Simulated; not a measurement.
Ti3Ni:

```xyz
4
Lattice="3.9352 0.0000 0.0000 0.0000 3.9352 0.0000 0.0000 0.0000 3.9352" Properties=species:S:1:pos:R:3 pbc="T T T"
Ni    0.0000    0.0000    0.0000
Ti    1.9676    1.9676    0.0000
Ti    1.9676    0.0000    1.9676
Ti    0.0000    1.9676    1.9676
```

The cell comes from a database or a generator and needn't be the stable form of this composition.

Program: an electronic-structure code. Alike in all runs: task band structure; potentials or basis all-electron LAPW, scalar-relativistic; spin collinear, ferromagnetic start; cell as given; k mesh 7 × 7 × 7; smearing fermi-dirac 0.05 eV; basis error allowed 0.002 eV/atom.

Question: Order these runs on this cell by their pressure, lowest first.
A. level LDA; cutoff (eV) 221
B. level r2SCAN; cutoff (eV) 222
C. level PBEsol; cutoff (eV) 221

Answer: A (-10.0 GPa), C (-5.1 GPa), B (-0.8 GPa).

Caveats: the starting moments weren't kept (some runs).

Wall time of the runs with 4 atoms in the input: LDA band structure, 13 s; PBEsol band structure, 14 s; r2SCAN band structure, 26 s. They ran on 4 threads of Arm Neoverse V1. The times give a sense of scale, and aren't a controlled comparison. The hosts were shared, and the program was a development build.
